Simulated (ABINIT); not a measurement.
The system is MnSe.

```
Se Mn
1.0
     0.00000    2.73429    2.73429
     2.73429    0.00000    2.73429
     2.73429    2.73429    0.00000
Se Mn
1 1
Direct
  0.50000 0.50000 0.50000
  0.00000 0.00000 0.00000
```

The cell is a database's computed one.

```yaml
Program: ABINIT 10.8.3 (patched build)
Task: relaxation of cell and atoms
Functional: LDA
Potentials_or_basis: PseudoDojo NC SR LDA v0.4.1 standard
Cutoff: 1306 eV
k_mesh: 6 × 6 × 6
Occupations: fermi-dirac, width 0.05 eV
Spin: collinear spin, ferromagnetic start
Starting_moments: "[0.0, 4.0] μB"
```

At the start: pressure -9.9 GPa; volume 20.44 Å³/atom.

Task: How do energy, volume and symmetry change on relaxing?

Result: Over 8 steps the energy falls by 112.9 meV/atom and the volume is 17.33 Å³/atom (-15.2 %); space group Fm-3m (No. 225, to 0.05 Å); moment 4.33 μB per cell.

The path:
| step | energy change (eV) | largest force (eV/Å) | pressure (GPa) | volume (Å³) |
| --- | --- | --- | --- | --- |
| 1 | 0.0000 | 0.0000 | -9.87 | 40.89 |
| 2 | -0.0719 | 0.0000 | -8.94 | 39.66 |
| 3 | -0.1840 | 0.0000 | 3.49 | 31.53 |
| 4 | -0.2152 | 0.0000 | 2.47 | 33.35 |
| 5 | -0.1006 | 0.0000 | -8.38 | 39.13 |
| 6 | -0.2256 | 0.0000 | 0.42 | 34.46 |
| 7 | -0.2259 | 0.0000 | 0.03 | 34.65 |
| 8 | -0.2259 | 0.0000 | 0.00 | 34.66 |

Final structure:
```
CELL_PARAMETERS angstrom
0.00000 2.58783 2.58783
2.58783 0.00000 2.58783
2.58783 2.58783 0.00000
ATOMIC_POSITIONS crystal
Se 0.50000 0.50000 0.50000
Mn 0.00000 0.00000 0.00000
```

Caveat: the volume moved by over 15 %; a cell with one magnetic atom can't hold antiferromagnetic order, which such compounds often take.

Cost: the LDA cell relaxation behind this (2 atoms in its input) took 7.2 min on 4 MPI ranks of Arm Neoverse V1. The command was `mpirun --bind-to none -np 4 abinit run.abi > log 2>&1`. The host was shared with other jobs, which can slow a run.
